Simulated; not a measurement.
Input of a run:

input.yaml

```yaml
crystal:
  lattice:
    - [0.0, 2.1554, 2.1554]
    - [2.1554, 0.0, 2.1554]
    - [2.1554, 2.1554, 0.0]
  atoms:
    - { symbol: Fe, position: [0.0, 0.0, 0.0], spin: 3.0 }
    - { symbol: O, position: [0.5, 0.5, 0.5] }
hamiltonian:
  xc: lda
  pseudopotentials: { kind: paw }
  hubbard:
    sites: [{ species: Fe, l: d, u_eff: 3.0 }]
    projectors: all-electron-ortho-atomic
magnetization:
  spin_polarized: true
  initial_magnetization: 2.0
  spin_locking: { lock_magnetization: hard }
kpoints:
  mp_grid: { grid: [11, 11, 11] }
scf:
  occupations: { method: fixed }
output:
  forces: true
  stress: true
  eigenvalues: true
  write_density: true
  write_potential: true
  elf: true
  volumetric_format: npy
```

Potentials or basis: built-in PAW.

Run with:

```console
$ dft run input.yaml --threads 1 --pin off --max-ram 2560MiB --backend cpu --events-out ev --progress --plain --runs-dir out
```

Task: What does it give for the pressure?

Result: -29.4 GPa.

Eigenvalues of the final occupation matrices:
| site | spin | trace | eigenvalues |
| --- | --- | --- | --- |
| site 1 | 1 | 4.33 | 0.67 0.67 1.00 1.00 1.00 |
| site 1 | 2 | 2.27 | 0.12 0.12 0.68 0.68 0.68 |

Caveat: the magnetic or orbital state may not be the lowest; the pressure on the cell as given is tens of GPa; the pressure holds a Pulay correction of +0.9 GPa for the finite cutoff; the total moment is fixed, so each spin has its own Fermi level; a cell with one magnetic atom can't hold antiferromagnetic order, which such compounds often take; the PAW data sets come from PBE, with cores solved anew for the run's functional, which leaves a small shift of forces and pressure; the thresholds are loose for stress. The state reached can hang on the start; a lower one may exist.

Time and hardware: the run behind this (2 atoms in its input) took 3.7 s of wall time on one thread of Intel Xeon Platinum 8488C (Sapphire Rapids). The host was shared with other jobs. The program was a development build.
